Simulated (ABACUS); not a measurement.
La3InN:

```
CELL_PARAMETERS angstrom
5.12750 0.00000 0.00000
0.00000 5.12750 0.00000
0.00000 0.00000 5.12750
ATOMIC_POSITIONS crystal
La 0.50000 0.00000 0.50000
La 0.00000 0.50000 0.50000
La 0.50000 0.50000 0.00000
In 0.00000 0.00000 0.00000
N 0.50000 0.50000 0.50000
```

```yaml
Program: ABACUS 3.10.1
Task: single point
Functional: PBE
Potentials_or_basis: PseudoDojo NC SR 0.4.1 PBE standard
Cutoff: 1510 eV
Density_cutoff: 6041 eV
Basis: plane waves
k_mesh: 5 × 5 × 5
Occupations: fermi-dirac, width 0.05 eV
Spin: no spin polarisation
```

On this cell: pressure 0.5 GPa; largest force zero by symmetry; band gap on the k mesh none (metal or under the smearing width).

The same run follows on a disturbed copy (atoms moved at random, drawn with an rms of 0.05 Å):

```
La In N
1.0
     5.12750    0.00000    0.00000
     0.00000    5.12750    0.00000
     0.00000    0.00000    5.12750
La In N
3 1 1
Direct
  0.50140 0.99756 0.49944
  0.00307 0.49908 0.49588
  0.49983 0.50168 0.00382
  0.00469 0.00669 0.00393
  0.50152 0.49729 0.49825
```

Problem. What changes?

Solution. The energy (extrapolated to zero smearing) moves by +1.6 meV/atom; pressure 0.6 GPa; largest force 0.209 eV/Å; band gap on the k mesh none (metal or under the smearing width).

Forces on the atoms (eV/Å):
```
La   0.041  0.090  0.078
La  -0.068 -0.006  0.135
La   0.065 -0.048 -0.193
In  -0.043 -0.091 -0.063
N    0.005  0.055  0.043
```

Caveats: there are fewer bands than atomic start orbitals, so a level may be missed at k points of high symmetry.

Timing: of two timed runs behind this (PBE single point; inputs of 5 atoms), the shorter took 31 s of wall time and the longer 2.8 min, on 4 MPI ranks of AMD EPYC 9R45 (Zen 5). Launch command: `OMP_NUM_THREADS=1 mpirun -np 4 abacus > log`. The hosts were shared with other jobs, which can slow a run.
